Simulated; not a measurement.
# BaO2: equation of state with PBEsol

Crystal: BaO2.

```
Ba O
1.0
     1.93770   -3.96047    0.00000
     1.93770    3.96047    0.00000
     0.00000    0.00000    3.66374
Ba O
1 2
Direct
  0.00000 0.00000 0.00000
  0.59615 0.40385 0.50000
  0.40385 0.59615 0.50000
```

The cell comes from a database or a generator and needn't be the stable form of this composition.

```yaml
Program: an electronic-structure code
Task: equation of state
Functional: PBEsol
Potentials_or_basis: built-in PAW
Cutoff: 420 eV
Density_cutoff: 1680 eV
k_mesh: 8 × 8 × 7
Occupations: fermi-dirac, width 0.05 eV
Spin: no spin polarisation
```

| Item | Value |
| --- | --- |
| Equilibrium volume | 17.36 Å³/atom (rough: see the caveat) |
| Bulk modulus at fixed shape and positions | 81 GPa (rough) |

Energy against volume, from the lowest point:
| volume (Å³/atom) | energy (meV/atom) |
| --- | --- |
| 17.620 | 0.00 |
| 17.994 | 4.49 |
| 18.369 | 12.32 |
| 18.744 | 23.14 |
| 19.119 | 36.53 |
| 19.494 | 52.26 |
| 19.869 | 70.09 |

All runs of the series together: 23 s on 2 threads of Intel(R) Xeon(R) Processor @ 2.70GHz (shared host).

Caveat: the minimum lies near or beyond the end of the volumes run; the cell was scaled at fixed shape and fractional positions, which overstates the stiffness of a crystal with free parameters, most of all of layers and chains. The run has no spin-orbit coupling, so splittings on Ba are missing.
